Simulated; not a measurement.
Computed with an electronic-structure code, DFT PBE, scalar-relativistic, plane waves, PAW. All cells share a 420 eV cutoff and Γ-centred k meshes spaced at most 0.3 Å⁻¹ (0.19 for metals, 2π included).

Temperature and zero-point effects are left out. Larger cells and other orderings weren't all tried, so the list isn't exhaustive. For metals, differences of a few meV/atom aren't resolved. No run is spin-polarised.

(1) Which is lower for Y₂Al, the beta-cristobalite or the cotunnite structure, and by how much?

Answers

(1) The cotunnite structure, by 1842 meV/atom. It takes 26.7 Å³/atom against 87.3.

Run times: 4 of the runs behind this (PBE cell relaxation) took 13 s to 5.8 min of wall time each, on one thread of Arm Neoverse V1 or Intel Xeon 6975P-C (Granite Rapids), where recorded. Some shared hosts; development build.
